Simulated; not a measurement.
CuO:

```
Cu O
1.0
     2.34465   -1.71340    0.00000
     2.34465    1.71340    0.00000
    -0.86055    0.00000    5.05944
Cu O
2 2
Direct
  0.00320 0.49680 0.00000
  0.49680 0.00320 0.50000
  0.57140 0.40560 0.25370
  0.40560 0.57140 0.75370
```

- Program: an electronic-structure code
- Task: relaxation of cell and atoms
- Functional: RPBE
- Potentials or basis: built-in PAW
- Cutoff: 420 eV (not typed: the program's choice for these potentials)
- k mesh: 10 × 10 × 5
- Occupations: fermi-dirac, width 0.05 eV
- Spin: no spin polarisation

At the start: volume 10.16 Å³/atom.

How do energy, volume and symmetry change on relaxing?

It ends after 20 steps and the volume is 11.61 Å³/atom (+14.3 %); space group P4_2/mmc (No. 131, to 0.05 Å).

The path:
| step | energy change (eV) | largest force (eV/Å) | volume (Å³) |
| --- | --- | --- | --- |
| 1 | 0.0000 | 0.7862 | 40.65 |
| 2 | -0.1304 | 0.5617 | 42.77 |
| 3 | -0.2069 | 0.2537 | 43.95 |
| 4 | -0.2285 | 0.0166 | 45.23 |
| 5 | -0.2316 | 0.0029 | 45.03 |
| 6 | -0.2317 | 0.0008 | 45.00 |
| 7 | -0.2317 | 0.0006 | 45.01 |
| 8 | -0.2904 | 0.0022 | 45.01 |
| 9 | -0.3150 | 0.0029 | 45.70 |
| 10 | -0.3228 | 0.0201 | 46.28 |
| 11 | -0.3242 | 0.0007 | 46.16 |
| 12 | -0.3241 | 0.0006 | 46.20 |
| 13 | -0.3388 | 0.0024 | 46.20 |
| 14 | -0.3427 | 0.0006 | 46.33 |
| 15 | -0.3427 | 0.0009 | 46.46 |
| 16 | -0.3431 | 0.0000 | 46.42 |
| 17 | -0.3451 | 0.0002 | 46.42 |
| 18 | -0.3454 | 0.0003 | 46.44 |
| 19 | -0.3454 | 0.0002 | 46.44 |
| 20 | -0.3456 | 0.0002 | 46.44 |

Final structure:
```xyz
4
Lattice="2.1139 -2.1091 0.1681 2.1139 2.1091 0.1681 -0.4131 0.0000 5.1756" Properties=species:S:1:pos:R:3 pbc="T T T"
Cu    1.0319    1.0546    0.0917
Cu    0.8254   -1.0546    2.6795
O     1.9856   -0.0003    1.4697
O     1.7791    0.0003    4.0575
```

Caveat: the plane-wave basis is chosen anew once the cell has moved, so the energies of steps on either side of that aren't comparable; the pressure holds a Pulay correction of +0.6 GPa for the finite cutoff; the volume moved by +14 % from the deposited cell, more than functionals usually miss; the run has no spin polarisation; the PAW data sets come from PBE, with cores solved anew for the run's functional, which leaves a small shift of forces and pressure.

The RPBE cell relaxation behind this (4 atoms in its input) needed 3.4 min on 2 threads of Arm Neoverse V1, with a peak memory of 0.43 GiB. Launch command: `dft run input.yaml --threads 2 --pin off --max-ram 5632MiB --backend cpu --events-out ev --progress --plain --runs-dir out`. The host was shared, so the time is rough. The program was a development build.
